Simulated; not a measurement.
Take a crystal in which Si has been replaced by Ge on all its sites, with the cell rescaled by a rough guess (in some cases also distorted within its space group) and nothing relaxed:

```cif
data_structure
_symmetry_space_group_name_H-M 'P 1'
_symmetry_Int_Tables_number 1
_cell_length_a 4.5135
_cell_length_b 4.5135
_cell_length_c 5.1583
_cell_angle_alpha 90.000
_cell_angle_beta 90.000
_cell_angle_gamma 120.000
_cell_volume 91.00
loop_
_atom_site_label
_atom_site_type_symbol
_atom_site_fract_x
_atom_site_fract_y
_atom_site_fract_z
_atom_site_occupancy
Ba1 Ba 0.00000 0.00000 0.00000 1
Al1 Al 0.66667 0.33333 0.50000 1
Ge1 Ge 0.33333 0.66667 0.50000 1
```

All numbers below come from DFT PBE, scalar-relativistic, plane waves, PAW.

Cutoff 420 eV; k points 12×12×8 on the computed 3-atom cell (Γ-centred); Gaussian smearing, width 0.10 eV; no spin polarisation.

(1) What pressure does the cell carry?

(2) Is it a metal on this mesh?

(3) What is its energy against the elements in their standard states?

Spin-orbit coupling is left out, which matters for the bands of heavy elements.

Answers

(1) The pressure is -2.3 GPa (positive in compression), so the cell would contract.

(2) Yes, a band crosses the Fermi level.

(3) -0.465 eV/atom at this unrelaxed geometry, with the elements in the same functional.

Time and hardware: 4 timed runs behind this took 1.4 to 31 s of wall time each, on one thread (processor not recorded). For example: PBE single point, 31 s. The program was a development build.
